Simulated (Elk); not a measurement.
# How settings move the results for ZnCu

```
CELL_PARAMETERS angstrom
2.92055 0.00000 0.00000
0.00000 2.92055 0.00000
0.00000 0.00000 2.92055
ATOMIC_POSITIONS crystal
Zn 0.50000 0.50000 0.50000
Cu 0.00000 0.00000 0.00000
```

Atom numbers follow the list: Zn1, Cu2.

The cell is the one relaxed in the Materials Project (mp-987), not relaxed further here; entries there can be hypothetical.

Sphere radii of the base run: Zn 2.20, Cu 2.20 bohr.

Theory: DFT, PBE, all-electron APW+lo, Dirac cores, scalar-relativistic bands (Elk 11.2.3 with local patches).

Settings: a Γ-centred 10×10×10 k mesh, Fermi–Dirac smearing of 0.0816 eV, R·Kmax = 8 on the mean sphere radius, lmax = 10, no spin polarisation; no run of a second program bears this one out, and levels, gaps and moments can depend on Elk's basis and start. One setting is then changed at a time.

```
                    smearing  free energy less the base's (meV/atom)  Zn1 1s below the Fermi level (eV)  charge in the sphere of Zn1 (e)  loops  basis size at Γ
Fermi–Dirac 0.0816 eV (base)                                     0.0                            9520.63                           28.610     19              191
          Gaussian 0.0816 eV                                       ?                            9520.63                           28.610     19              191
        Fermi–Dirac 0.136 eV                                       ?                            9520.61                           28.610     19              191
```

Fill in "free energy less the base's (meV/atom)" for the row "Gaussian 0.0816 eV".

3.0.

Fill in "free energy less the base's (meV/atom)" for the row "Fermi–Dirac 0.136 eV".

-5.8.

Time and hardware: 3 timed runs behind this (inputs of 2 atoms) took 29 to 66 s of wall time each, on one thread (processor not recorded).
